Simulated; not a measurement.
The geometry is COD entry 1523579, unchecked; take it as a test cell. The listed cell was then made from it by scaling, straining or moving an atom.

An input for ZrRh: DFT, PBEsol, all-electron LAPW, scalar-relativistic.

Command: `dft run input.yaml --threads 1 --pin off --max-ram 3072MiB --backend cpu --events-out ev --progress --plain --runs-dir out` The run took 23 s on 1 thread of Arm Neoverse V1 (shared host), peak memory 0.38 GiB.

```yaml
crystal:
  lattice:
    - [3.2839798508, 0.0, 0.0]
    - [0.0, 3.2839798508, 0.0]
    - [0.0, 0.0, 3.2839798508]
  atoms:
    - { symbol: Zr, position: [0.5, 0.5, 0.5] }
    - { symbol: Rh, position: [0.0, 0.0, 0.0] }
kpoints:
  mp_grid: { grid: [11, 11, 11] }
  band_path:
    path:
      - [0.0, 0.0, 0.0]
      - [0.0, 0.5, 0.0]
      - [0.5, 0.5, 0.0]
      - [0.0, 0.0, 0.0]
      - [0.5, 0.5, 0.5]
      - [0.0, 0.5, 0.0]
      - [0.5, 0.5, 0.5]
      - [0.5, 0.5, 0.0]
    npoints: 5
scf:
  occupations: { method: fermi_dirac, width: 0.05 }
hamiltonian:
  xc: pbesol
  pseudopotentials: { kind: all_electron, lapw: { basis_error: 0.001 } }
output:
  forces: true
  stress: true
  eigenvalues: true
```

Set-up and iterations as logged by the program (the results part is left out, to be predicted):

```
LAPW: plane waves up to 7.748 Å⁻¹, error target 1.0e-3 eV per atom; small_component_spin mean_spin; Zr in spheres of 1.379 Å, 28 of its electrons in bands, Dirac shells []; Rh in spheres of 1.465 Å, 27 of its electrons in bands, Dirac shells []
Engine: dft
Pseudopotentials: kind: all_electron
Pseudopotential: Zr, LAPW, valence charge 28, Koelling and Harmon's equation, gaussian nucleus
Pseudopotential: Rh, LAPW, valence charge 27, Koelling and Harmon's equation, gaussian nucleus
Functional definition: PBEsol
  exchange = pbesol_x
  correlation = pbesol_c
Crystal: 2 atoms, lattice volume = 35.416 Å³
Basis set: ecut = 228.71203719070132 eV, 257 PW (Γ), exchange–correlation at level 2
Bands: 33, of which v1, the nominal top of the filled ones, is band 28 counted from 1 (27 counted from 0)
Symmetry: 48 space group operations
Space group: Pm-3m (ITA 221), of the structure as read, at distance tolerance 3.3e-5 Å
k-points: 56 of 1331
Non-local potential: Zr, projectors of the file, none
Non-local potential: Rh, projectors of the file, none
Initial density: superposition of atomic densities (chi_scale 0.1, normalization cell, long waves kept (reshape's long-wave potential 0.00 eV rms))
Initial wavefunctions: plane waves of lowest kinetic energy (no species holds an atomic orbital)
Functional: x = pbesol(κ = 0.804, μ = 0.12345679012345678), c = pbesol(β = 0.046)
iter 1 solved again at ethr=6.79e-4 eV; its pass at ethr=1.00e-1 eV (dr2=3.74e-1 eV) is discarded
SCF iter   1: F=—  HF=-227997.322259 eV  |F-HF|=—  |Δ(HF+E_count)|=         —  Δρ=3.37e-2  dr2=3.75e-1  ethr=6.79e-4  ⟨swp⟩=2.3  Hψ=11542  notcnv=0
SCF iter   2: F=—  HF=-227998.517215 eV  |F-HF|=—  |Δ(HF+E_count)|=    1.19e0  Δρ=6.92e-2  dr2=3.44e0  ethr=6.79e-4  ⟨swp⟩=3.0  Hψ=5759  notcnv=0  recentre
SCF iter   3: F=—  HF=-227996.677267 eV  |F-HF|=—  |Δ(HF+E_count)|=    1.84e0  Δρ=1.96e-2  dr2=2.36e-1  ethr=6.79e-4  ⟨swp⟩=2.2  Hψ=5383  notcnv=0
SCF iter   4: F=—  HF=-227996.614366 eV  |F-HF|=—  |Δ(HF+E_count)|=   6.29e-2  Δρ=1.12e-2  dr2=6.25e-2  ethr=4.29e-4  ⟨swp⟩=2.0  Hψ=5162  notcnv=0
SCF iter   5: F=—  HF=-227996.592848 eV  |F-HF|=—  |Δ(HF+E_count)|=   2.15e-2  Δρ=4.62e-3  dr2=6.97e-3  ethr=1.14e-4  ⟨swp⟩=2.0  Hψ=5498  notcnv=0
SCF iter   6: F=—  HF=-227996.587645 eV  |F-HF|=—  |Δ(HF+E_count)|=         —  Δρ=4.06e-3  dr2=1.32e-2  ethr=1.27e-5  ⟨swp⟩=2.0  Hψ=5539  notcnv=0
the basis was enlarged: its passes take 155.9 KiB over the memory plan, 1 of 1 planned eigensolver slots
SCF iter   7: F=—  HF=-227996.586724 eV  |F-HF|=—  |Δ(HF+E_count)|=   9.21e-4  Δρ=3.21e-3  dr2=7.95e-3  ethr=1.27e-5  ⟨swp⟩=2.0  Hψ=5273  notcnv=0
iter 8 solved again at ethr=1.27e-6 eV; its pass at ethr=1.27e-5 eV (dr2=6.97e-4 eV) is discarded
SCF iter   8: F=—  HF=-227996.585022 eV  |F-HF|=—  |Δ(HF+E_count)|=   1.70e-3  Δρ=9.51e-4  dr2=6.97e-4  ethr=1.27e-6  ⟨swp⟩=2.0  Hψ=8645  notcnv=0
SCF iter   9: F=—  HF=-227996.584875 eV  |F-HF|=—  |Δ(HF+E_count)|=   1.47e-4  Δρ=3.00e-4  dr2=6.81e-5  ethr=1.27e-6  ⟨swp⟩=2.0  Hψ=5522  notcnv=0
SCF iter  10: F=—  HF=-227996.584860 eV  |F-HF|=—  |Δ(HF+E_count)|=   1.42e-5  Δρ=4.10e-5  dr2=6.59e-7  ethr=1.24e-7  ⟨swp⟩=2.0  Hψ=5538  notcnv=0
SCF iter  11: F=-227996.584860 eV  HF=-227996.584860 eV  |F-HF|=9.19e-8  |Δ(HF+E_count)|=   1.72e-7  Δρ=1.42e-5  dr2=9.05e-8  ethr=1.20e-9  ⟨swp⟩=2.0  Hψ=5538  notcnv=0
```

Spin polarisation is left out, and whether a magnetic state lies lower isn't shown here.

(1) What pressure will this run report?

(2) Is there a band gap?

## Answers

(1) -4.53 GPa (positive in compression).

(2) none: with an odd electron count and no spin polarisation the bands can't all be full, a metal in this set-up (spin order or a larger cell could open a gap).
